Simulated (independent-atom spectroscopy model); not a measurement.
Line intensities are computed for a thin foil, without absorption or detector efficiency. Only a fixed set of main lines is modelled (Kα, Kβ; from Sc Lℓ, Lη, Lα, Lβ1-4,6,15, Lγ1-3; from Gd Mα and Mβ, which are rough), and Siegbahn partners within 80 eV are merged at their weighted mean. Lines under 0.5 % are left out. Conditions: 100 keV beam, spectrum up to 40 keV.

Task: Every element of the compound shows at least one peak. Which elements are present, and in what ratio?

| energy (keV) | relative intensity |
| --- | --- |
| 0.525 | 100.0 |
| 0.556 | 4.2 |
| 0.568 | 1.2 |
| 0.637 | 31.5 |
| 0.648 | 9.7 |
| 0.720 | 1.9 |
| 1.582 | 3.9 |
| 1.649 | 1.4 |
| 1.806 | 98.0 |
| 1.872 | 42.0 |
| 1.902 | 0.57 |
| 1.943 | 5.8 |
| 2.196 | 0.74 |
| 5.895 | 44.5 |
| 6.490 | 6.0 |
| 14.142 | 46.2 |
| 15.832 | 7.3 |
| 16.085 | 0.94 |

In this model the signal per atom, relative to the largest, is 0.510 for the peak at 0.525, 0.908 for the peak at 5.895, 1.00 for the peak at 1.806.

Result: Sr₂MnO₄. Assignments: 0.525 O Kα1,2, 0.556 Mn Lℓ, 0.568 Mn Lη, 0.637 Mn Lα1,2, 0.648 Mn Lβ1, 0.720 Mn Lβ3,4, 1.582 Sr Lℓ, 1.649 Sr Lη, 1.806 Sr Lα1,2, 1.872 Sr Lβ1, 1.902 Sr Lβ6, 1.943 Sr Lβ3,4, 2.196 Sr Lγ2,3, 5.895 Mn Kα1,2, 6.490 Mn Kβ1,3, 14.142 Sr Kα1,2, 15.832 Sr Kβ1,3, 16.085 Sr Kβ2. Intensity over signal per atom gives O 100.0/0.510 ≈ 200, Mn 44.5/0.908 ≈ 49, Sr 98.0/1.00 ≈ 98, in the ratio 4 : 1 : 2.
